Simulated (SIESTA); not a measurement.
## CaC2 under changes of volume

One of the cells (16.294 Å³/atom); the others are scaled copies at fixed shape and fractional positions:

```
CELL_PARAMETERS angstrom
-1.94711 1.94711 3.22332
1.94711 -1.94711 3.22332
1.94711 1.94711 -3.22332
ATOMIC_POSITIONS crystal
Ca 0.00000 0.00000 0.00000
C 0.40211 0.40211 0.00000
C 0.59789 0.59789 0.00000
```

The cell comes from a database or a generator and needn't be the stable form of this composition.

- Program: SIESTA 5.4.2
- Functional: PBEsol
- Potentials or basis: PseudoDojo 0.4 standard (PBEsol files)
- Basis: DZP (energy shift 0.003 Ry; two zetas on semicore shells; d shell added on Ca)
- Grid cutoff: 800 Ry
- Energy shift: 0.003 Ry
- k mesh: 10 × 10 × 10
- Occupations: fermi-dirac, width 0.05 eV
- Spin: no spin polarisation

```csv
volume (Å³/atom),energy over the lowest point (meV/atom),pressure (GPa),gap on the mesh (eV),largest force (eV/Å)
15.016,36.57,9.3,1.10,5.789
15.335,20.67,6.7,1.15,4.984
15.655,9.55,4.5,1.19,4.226
16.294,0.00,0.5,1.27,2.833
16.613,?,?,?,?
16.933,5.01,-2.9,1.34,1.598
```

Problem. What does the run at 16.613 Å³/atom give?

Solution. Energy over the lowest point 0.86 meV/atom; pressure -1.3 GPa; gap on the mesh 1.31 eV; largest force 2.197 eV/Å.

Worked out: A Birch-Murnaghan fit of order 3 (a polynomial in V^(-2/3)) to the other rows has its minimum at 16.37 Å³/atom with B0 = V·E''(V) = 91 GPa and B' = 3.7 at fixed shape and positions, which overstates the stiffness. It gives 0.85 meV/atom at 16.613 Å³/atom, against the run's 0.86, and -dE/dV = -1.3 GPa, against -1.3. A straight line through the other rows of the gap, of slope 1.98 eV per unit of ln V, gives 1.31 eV, against the run's 1.31.

Energies are extrapolated to zero smearing.

Caveats: the basis of atomic orbitals isn't converged, which shifts pressures, moduli and gaps; forces of over 1 eV/Å show positions far from the minimum, so gaps and moduli don't describe the material at rest.

A mesh can miss the band edges.

Time and hardware: 6 timed runs behind this (PBEsol single point; inputs of 3 atoms) needed 49 to 61 s of wall time each (median 52 s), on one thread of AMD EPYC 9R45 (Zen 5). Launch command of the longest: `siesta CaC2.fdf > CaC2.out 2>&1`. The hosts were shared with other jobs.
